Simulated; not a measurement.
## CoPdO$_{2}$ (R-3m), a vibration from a frozen displacement

Computed with DFT PBEsol, scalar-relativistic, plane waves, PAW. Settings: plane waves to 420 eV, k-mesh 18×18×18 (Γ-centred), Gaussian smearing 0.15 eV. No spin polarisation. A magnetic state may lie lower. Energies are free energies at this smearing, counted from the undisturbed cell; pressure is positive in compression.

Zero of the scan (relaxed at this level; it needn't be the usual structure):

```xyz
4
Lattice="1.4075 0.8126 5.8742 -1.4075 0.8126 5.8742 0.0000 -1.6252 5.8742" Properties=species:S:1:pos:R:3 pbc="T T T"
Co    0.0000    0.0000    8.8112
Pd    0.0000    0.0000    0.0000
O     0.0000    0.0000    1.9838
O     0.0000    0.0000   15.6386
```

Every O atom is moved by x along the Cartesian unit vector (0.000, -0.649, 0.761); the cell and all other atoms stay fixed. The cell's volume is 40.31 Å³; the moved atoms weigh 31.998 u together and the others 165.353 u.

```
  x (Å)  ΔE (meV/cell) total force on the moved atoms along the move (eV/Å) pressure (GPa)
-0.1000         207.57                                                4.1484          2.2157
-0.0500          51.91                                                2.0763          0.5636
 0.0000           0.00                                                0.0000          0.0136
 0.0750         116.79                                               -3.1135          1.2516
```

What frequency belongs to this motion?

The force constant is k = −dF/dx = 41.521 eV/Å², from the parabola through x = -0.0500, 0 and 0.0750. In every cell the moved atoms swing against the rest, so the mass is μ = m₁m₂/(m₁ + m₂) = 26.810 u, and ν̃ = 521.5 cm⁻¹ × √(|k|/μ) = 649 cm⁻¹. The pattern needn't be a normal mode: ν̃² is then a weighted mean of the squared nonzero frequencies at the zone centre of this cell, so it lies between the lowest and the highest of them.

How far does the harmonic law reach?

At x = -0.100 Å, kx²/2 = 207.60 meV against the computed 207.57 meV (-0.0 %): the well is still close to harmonic there.

No gap shows at this level, though a semilocal functional can close a small gap that the real compound has; without a gap these slopes depend on the k mesh and the smearing.

Cost: 4 runs of about 3.9 core-minutes in all, on Intel Xeon 6975P-C (Granite Rapids) (shared hosts).